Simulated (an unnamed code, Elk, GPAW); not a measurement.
Equation of state of Ti3In under PBEsol

Symmetry: Fm-3m, No. 225, cubic system. The conventional cell has a = 6.642 Å, b = 6.642 Å, c = 6.642 Å, α = 90.00°, β = 90.00°, γ = 90.00°. Around In (site symmetry m-3m) lie 8 Ti at 2.88 Å. Around Ti (site symmetry -43m) lie 4 In at 2.88 Å and 4 Ti at 2.88 Å. Around Ti (site symmetry m-3m) lie 8 Ti at 2.88 Å.

The cell comes from a database or a generator and needn't be the stable form of this composition.

The cell was scaled at fixed shape and fractions and run with the unnamed code, all-electron LAPW, scalar-relativistic; PBEsol, k mesh 7 × 7 × 7 on the cell of 4 atoms, fermi-dirac occupations of 0.05 eV, no spin polarisation, no spin-orbit coupling. Energies are those that the program minimises, any entropy of the smearing included. For a metal such a mesh isn't converged to the digits shown.

```tsv
V (Å³/atom)	energy over the lowest row (meV/atom)
17.2158	0.13
17.5821	0.00
17.9484	5.19
18.3147	?
18.6810	29.45
19.0473	47.61
19.4136	69.25
```

Problem. Fit the third-order Birch-Murnaghan form, give V0, B0 and B′, and predict the energy left open.

Solution. With y = (V0/V)^(2/3), E = E0 + (9 V0 B0/16) [(y - 1)³ B′ + (y - 1)² (6 - 4y)]. Least squares through the rows shown give V0 = 17.4059 Å³/atom, E0 = -0.64 meV, B0 = 116.3 GPa (1 eV/Å³ = 160.218 GPa) and B′ = 4.06, with a largest miss of 0.01 meV. At V = 18.3147 the form with these constants gives 15.16 meV; the run gave 15.17 meV an atom. Other set-ups at this level, from all their volumes (Å³/atom, GPa): Elk, all-electron APW+lo, large basis: V0 17.406, B0 116.1; GPAW, PAW data sets generated for this functional: V0 17.436, B0 117.5.

Wall-clock times with 4 atoms in the input: PBEsol equation of state in the unnamed code, 62 s on 2 threads of Arm Neoverse V2. Each time covers all that its run computed. The hosts were shared with other jobs. The unnamed code was a development build.
